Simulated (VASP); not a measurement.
Write the native input for VASP 6.6.1 that does the following.

```yaml
Task: single point
Functional: PBE
Potentials_or_basis: VASP PAW PBE potentials, release 64 (Ga_d, Pt)
Cutoff: 520 eV
k_mesh: 14 × 14 × 14
Occupations: gaussian, width 0.1 eV
Spin: no spin polarisation
Dipole_correction: no
Further_INCAR_settings: ALGO = Fast; EDIFF = 1e-06; NBANDS = 25
```

The structure of Ga2Pt lies in POSCAR:

```
Ga2Pt
1.0
    0.0000000000      3.0049061228      3.0049061228
    3.0049061228      0.0000000000      3.0049061228
    3.0049061228      3.0049061228      0.0000000000
Ga Pt
2 1
Direct
    0.7500000000      0.7500000000      0.7500000000
    0.2500000000      0.2500000000      0.2500000000
    0.0000000000      0.0000000000      0.0000000000
```

The cell comes from a database or a generator and needn't be the stable form of this composition.

One way to write it, as run:

INCAR

```
PREC     = Accurate       # precision mode
ENCUT    = 520            # plane-wave cutoff, eV
EDIFF    = 1E-6           # SCF threshold, eV
ISMEAR   = 0              # smearing method
SIGMA    = 0.1            # smearing width, eV
LREAL    = F              # projectors in reciprocal space
LASPH    = T              # aspherical terms in the spheres
NELM     = 60             # most SCF steps
ALGO     = Fast           # electronic algorithm
ISIF     = 2              # what is computed and relaxed
LWAVE    = F              # write WAVECAR
LCHARG   = T              # write CHGCAR
GGA      = PE             # functional
LELF     = T              # ELF
LVHAR    = T            
NBANDS   = 25             # bands
```

KPOINTS

```
regular mesh
0
Gamma
  14 14 14
```

Potentials or basis: VASP PAW PBE potentials, release 64 (Ga_d, Pt).

The run is started by

```sh
$ cat potpaw_PBE.64/Ga_d/POTCAR potpaw_PBE.64/Pt/POTCAR > POTCAR
$ mpirun -np 1 vasp_std > vasp.out
```

Results of the run:

* Pressure: 0.2 GPa
* Band gap on the k mesh: none (metal or under the smearing width)

Run time: 3.6 min on 1 thread of Intel(R) Xeon(R) Platinum 8259CL CPU @ 2.50GHz (Skylake/Cascade Lake) (shared host), peak memory 0.27 GiB.
